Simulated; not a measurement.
# LiBr: the effect of functional

The system is LiBr.

```
CELL_PARAMETERS angstrom
0.00000 2.73219 2.73219
2.73219 0.00000 2.73219
2.73219 2.73219 0.00000
ATOMIC_POSITIONS crystal
Br 0.50000 0.50000 0.50000
Li 0.00000 0.00000 0.00000
```

The cell isn't the ideal one: volume scaled by 0.98.

Alike in all runs:

| Quantity | Value |
| --- | --- |
| Program | unnamed code |
| Task | single point |
| Potentials or basis | all-electron LAPW, scalar-relativistic |
| Cutoff | 144 eV (chosen from the basis error) |
| Basis error allowed | 0.001 eV/atom |
| k mesh | 8 × 8 × 8 |
| Occupations | fermi-dirac, width 0.05 eV |
| Spin | no spin polarisation |

```tsv
functional	gap on the mesh (eV)	pressure (GPa)
LDA	4.73	-2.4
PBEsol	4.85	-0.8
r2SCAN	?	?
```

**Question.** What does the run with functional r2SCAN give?

**Answer.** gap on the mesh 5.92 eV; pressure 0.2 GPa.

Cost: 3 timed runs behind this (inputs of 2 atoms) took 2 to 3 s of wall time each, on one thread of Intel Xeon Platinum 8488C (Sapphire Rapids). The hosts were shared with other jobs. The program was a development build.
